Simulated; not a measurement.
## K2HgO2 (I4/mmm), stationary points along a deformation path

Computed with an electronic-structure code, DFT PBEsol, scalar-relativistic, plane waves, PAW. Settings: plane waves to 420 eV, k-mesh 12×12×12 (Γ-centred), Gaussian smearing 0.05 eV. Spin–orbit coupling is left out, which can shift energies with elements as heavy as these. No spin polarisation. Energies are free energies at this smearing, counted from the undisturbed cell; pressure is positive in compression.

Zero of the scan (as given, not relaxed at this level; it stands at -0.4 GPa, and it needn't be the usual structure):

```xyz
5
Lattice="-1.9640 1.9640 6.9400 1.9640 -1.9640 6.9400 1.9640 1.9640 -6.9400" Properties=species:S:1:pos:R:3 pbc="T T T"
K     0.0000    0.0000    4.5943
K     0.0000    0.0000    9.2857
Hg    0.0000    0.0000    0.0000
O     0.0000    0.0000    1.9571
O     0.0000    0.0000   11.9229
```

At fixed volume and fractional coordinates, lengths along (0.000, 0.000, 1.000) are scaled against those across it; ρ is that ratio over its starting value. V = 21.416 Å³/atom. Δσ is the stress along the axis less the mean stress across it (compression positive).

```
    ρ  ΔE (meV/atom)  Δσ (GPa) space group
0.850          291.5     45.33       I4/mmm
0.920           69.4     19.26       I4/mmm
1.000            0.0      0.71       I4/mmm
1.100           55.3    -12.56       I4/mmm
1.200          182.5    -19.64       I4/mmm
```

Question: How does the stress give the slope of the energy, and where is the energy stationary?

Answer: Along the path d ln(length) is 2/3 d ln ρ on the axis and −1/3 d ln ρ across it, so dE/d ln ρ = −(2/3) V Δσ: the energy falls with ρ where Δσ is positive. Δσ vanishes or changes sign between ρ = 1.000 and 1.100, a minimum (near 1.01 by linear interpolation). Pairs of stationary points between two samples would go unseen, and could change a minimum read from distant neighbours into a maximum.

Question: Integrate that slope from ρ = 1 to 1.200 by the trapezoid rule.

Answer: With V/N in Å³ and 1 eV/Å³ = 160.2 GPa the slopes at ρ = 1.000, 1.100, 1.200 are -64, 1119, 1750 meV/atom per unit of ln ρ. The steps add 50.3 + 124.8 = 175.1 meV/atom, against 182.5 from the energies; the trapezoid rule misses the curvature of the slope within each step.

Forces appear on the atoms along this scan, and letting them relax would lower the energy and soften the response.

Cost: 5 of the runs behind this (PBEsol single point; inputs of 5 atoms) took 18 to 24 s of wall time each (median 21 s), on one thread (processor not recorded). Launch command: `dft run input.yaml --threads 1 --pin off --max-ram 1228MiB --backend cpu --events-out ev --progress --plain --runs-dir out`. The program was a development build.
